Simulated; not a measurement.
# How much do the gradients of PH6NO4 depend on the method?

Cell: a computed structure from the Materials Project (it need not be an observed phase), atoms as given.

Space group P2_12_12_1 (No. 19); a = 7.1684, b = 7.9445, c = 8.5683 Å.

```csv
site,Wyckoff,site symmetry,x,y,z
H1,4a,1,0.0605,0.4389,0.8462
H5,4a,1,0.3191,0.3483,0.5078
H9,4a,1,0.6549,0.2326,0.9366
H13,4a,1,0.5284,0.1990,0.7738
H14,4a,1,0.2333,0.6948,0.7344
H17,4a,1,0.6595,0.3820,0.7955
P,4a,1,0.1527,0.2170,0.6942
N,4a,1,0.3477,0.7521,0.6829
O33,4a,1,0.7082,0.1348,0.4215
O34,4a,1,0.4759,0.3716,0.3665
O41,4a,1,0.9028,0.8135,0.6491
O42,4a,1,0.8149,0.3996,0.2727
```

One atom of each set is listed.

First run. Level of theory: DFT, PBE, plane waves and PAW, scalar-relativistic, 420 eV cutoff, Γ-centred 4×3×3 k-points, Fermi–Dirac smearing 0.02 eV.

```tsv
site	V_zz (10²¹ V/m²)	η
H1	2.07	0.11
H5	2.70	0.10
H9	2.82	0.01
H13	2.32	0.01
H14	2.80	0.01
H17	2.35	0.01
P	-3.57	0.75
N	0.63	0.75
O33	12.58	0.71
O34	9.01	0.28
O41	11.77	0.82
O42	8.55	0.16
```

Second run. The same atoms and settings, except that the functional is r2SCAN and the cutoff is 500 eV.

Question: Given the first result, estimate the second.

Answer: 

| site | V_zz | η | change of V_zz |
| --- | --- | --- | --- |
| H1 | 1.96 | 0.12 | -0.11 |
| H5 | 2.60 | 0.10 | -0.10 |
| H9 | 2.74 | 0.01 | -0.08 |
| H13 | 2.23 | 0.02 | -0.09 |
| H14 | 2.73 | 0.01 | -0.07 |
| H17 | 2.26 | 0.01 | -0.09 |
| P | -3.77 | 0.77 | -0.20 |
| N | 0.65 | 0.79 | +0.02 |
| O33 | 12.75 | 0.72 | +0.17 |
| O34 | 9.16 | 0.27 | +0.15 |
| O41 | 11.99 | 0.80 | +0.22 |
| O42 | 8.67 | 0.14 | +0.12 |

The largest change of V_zz is on O41, from 11.77 to 11.99. In per cent, |V_zz| changes by -5 to -2 on H, +6 on P, +3 on N, +1 to +2 on O (all sites that start above 0.5).

The lattice is static: at room temperature ammonium may turn and average the couplings of its hydrogen.
For the second run: The largest force is 0.8 eV/Å, so the atoms aren't at the calculated equilibrium and relaxing them would move these values.

Cost: of two timed runs behind this (inputs of 48 atoms), the shorter took 3 min of wall time and the longer 4.7 min, on one thread of Arm Neoverse V1. Launch command: `dft run input.yaml --threads 1 --pin off --max-ram 2560MiB --backend cpu --events-out ev --progress --plain --runs-dir out`. The hosts were shared with other jobs. The program was a development build.
